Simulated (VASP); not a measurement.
A run of VASP 6.6.1 is set up as follows.

The input INCAR:

```
PREC = Accurate
ENCUT = 600
EDIFF = 1E-7
ISMEAR = 1
SIGMA = 0.1
LREAL = False
LASPH = True
NELM = 80
ALGO = Normal
ISIF = 3
LWAVE = False
LCHARG = False
GGA = PS
IBRION = 2
NSW = 90
EDIFFG = -0.005
```

File KPOINTS:

```
Automatic mesh
0
Gamma
  10 10 10
```

File POSCAR:

```
Cu3Pt                                   
1.0
    3.6698243975     -0.0000000000     -0.0000000000
   -0.0000000000      3.6698243975      0.0000000000
    0.0000000000      0.0000000000      3.6698243975
  Cu              Pt            
     3     1
Direct
     0.0000000000000000    0.5000000000000000    0.5000000000000000
     0.5000000000000000    0.0000000000000000    0.5000000000000000
     0.5000000000000000    0.5000000000000000    0.0000000000000000
     0.0000000000000000    0.0000000000000000    0.0000000000000000
```

Potentials or basis: VASP PAW PBE potentials, release 64 (Cu, Pt).

Launch:

```bash
$ cat potpaw_PBE.64/Cu/POTCAR potpaw_PBE.64/Pt/POTCAR > POTCAR
$ mpirun -np 1 vasp_std > vasp.out
```

Question: Estimate the band gap on the k mesh.

Answer: None (metal or under the smearing width).

Final structure:
```
CELL_PARAMETERS angstrom
3.66982 0.00000 0.00000
0.00000 3.66982 0.00000
0.00000 0.00000 3.66982
ATOMIC_POSITIONS crystal
Cu 0.00000 0.50000 0.50000
Cu 0.50000 0.00000 0.50000
Cu 0.50000 0.50000 0.00000
Pt 0.00000 0.00000 0.00000
```

Caveat: the relaxation stopped at its first step, so nothing moved. Spin-orbit coupling is left out, which matters for the levels of Pt.

Run time: the PBEsol cell relaxation behind this (4 atoms in its input) took 54 s of wall time on one MPI rank of Intel Xeon Platinum 8488C (Sapphire Rapids). The host was shared with other jobs, which can slow a run.
